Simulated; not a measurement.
**Sn2S3: a trial structure relaxed**

Where does Sn2S3 go from the start given, structure listed in a database for this formula (Pnma, No. 62)?

Program: an electronic-structure code. Level of theory: DFT PBE, scalar-relativistic, plane waves, PAW. These are calculated values, not measurements.

Symmetry: Pnma, No. 62, orthorhombic system. Conventional cell: a = 9.118 Å, b = 3.763 Å, c = 14.474 Å, α = 90.00°, β = 90.00°, γ = 90.00°. Sn (site symmetry m) is surrounded by 6 S at 2.52 to 2.61 Å. Around Sn (site symmetry m) lie 3 S at 2.63 to 2.71 Å. S (site symmetry m) has 3 Sn at 2.57 to 2.61 Å as nearest neighbours. Around S (site symmetry m) lie 3 Sn at 2.57 to 2.71 Å. Around S (site symmetry m) lie 3 Sn at 2.52 to 2.63 Å.

Structure file:

```cif
data_structure
_symmetry_space_group_name_H-M 'Pnma'
_symmetry_Int_Tables_number 62
_cell_length_a 9.1178
_cell_length_b 3.7635
_cell_length_c 14.4737
_cell_angle_alpha 90.000
_cell_angle_beta 90.000
_cell_angle_gamma 90.000
_cell_volume 496.66
loop_
_atom_site_label
_atom_site_type_symbol
_atom_site_symmetry_multiplicity
_atom_site_Wyckoff_symbol
_atom_site_fract_x
_atom_site_fract_y
_atom_site_fract_z
_atom_site_occupancy
Sn1 Sn 4 c 0.34083 0.75000 0.55098 1
Sn2 Sn 4 c 0.96996 0.75000 0.33554 1
S1 S 4 c 0.47919 0.75000 0.39602 1
S2 S 4 c 0.83280 0.75000 0.50175 1
S3 S 4 c 0.21970 0.75000 0.70752 1
```

The structure above is the start of the run; the results belong to its end.

Formation energies count from the elements, computed with the same settings in runs not shown here.

| quantity | value |
| --- | --- |
| cell | a = 9.295 Å, b = 3.802 Å, c = 14.473 Å, α = 90.00°, β = 90.00°, γ = 90.00° |
| space group | Pnma (No. 62) |
| volume | 25.57 Å³/atom |
| gap on the mesh | 0.84 eV |
| formation energy from the elements | -0.410 eV/atom |

In words: The space group stayed Pnma, and from the first guess the volume went from 24.83 to 25.57 Å³/atom. With -0.41 eV/atom it lies under the elements, which doesn't yet make it stable against other compounds of them.

The gaps are Kohn-Sham values of a semilocal functional, not quasiparticle or optical gaps. Such gaps usually fall short of the measured ones.

**Question.** Which input and command would start the relaxation behind these results?

A: The one used for the relaxation. It is one of several that fit.

Contents of input.yaml:

```yaml
crystal:
  lattice:
    - [9.11779358, 0.0, 0.0]
    - [0.0, 3.76347324, 0.0]
    - [0.0, 0.0, 14.47365181]
  atoms:
    - { symbol: Sn, position: [0.34082655, 0.75, 0.55098051] }
    - { symbol: Sn, position: [0.65917345, 0.25, 0.44901949] }
    - { symbol: Sn, position: [0.84082655, 0.75, 0.94901949] }
    - { symbol: Sn, position: [0.15917345, 0.25, 0.05098051] }
    - { symbol: Sn, position: [0.9699624, 0.75, 0.33553696] }
    - { symbol: Sn, position: [0.0300376, 0.25, 0.66446304] }
    - { symbol: Sn, position: [0.4699624, 0.75, 0.16446304] }
    - { symbol: Sn, position: [0.5300376, 0.25, 0.83553696] }
    - { symbol: S, position: [0.47918754, 0.75, 0.3960156] }
    - { symbol: S, position: [0.52081246, 0.25, 0.6039844] }
    - { symbol: S, position: [0.97918754, 0.75, 0.1039844] }
    - { symbol: S, position: [0.02081246, 0.25, 0.8960156] }
    - { symbol: S, position: [0.83279959, 0.75, 0.50174614] }
    - { symbol: S, position: [0.16720041, 0.25, 0.49825386] }
    - { symbol: S, position: [0.33279959, 0.75, 0.99825386] }
    - { symbol: S, position: [0.66720041, 0.25, 0.00174614] }
    - { symbol: S, position: [0.21970132, 0.75, 0.70752498] }
    - { symbol: S, position: [0.78029868, 0.25, 0.29247502] }
    - { symbol: S, position: [0.71970132, 0.75, 0.79247502] }
    - { symbol: S, position: [0.28029868, 0.25, 0.20752498] }
basis:
  ecutwfc: 420
kpoints:
  mp_grid: { grid: [4, 8, 2] }
hamiltonian:
  xc: pbe
scf:
  occupations: { method: gaussian, width: 0.02 }
output:
  forces: true
  stress: true
  eigenvalues: true
relax:
  adjacent_minimum: "off"
  f_tol: 0.01
  max_steps: 80
  cell: { stress_tol: 0.05 }
```

On the command line:

```
dft run input.yaml --threads 1 --pin off --max-ram 2560MiB --backend cpu --events-out ev --progress --plain --runs-dir out
```

Wall-clock times with 20 atoms in the input: PBE single point, 46 s; PBE cell relaxation, 9.2 min. They ran on one thread of Intel Xeon Platinum 8375C (Ice Lake). This isn't a like-for-like benchmark. The hosts were shared with other jobs. The program was a development build.
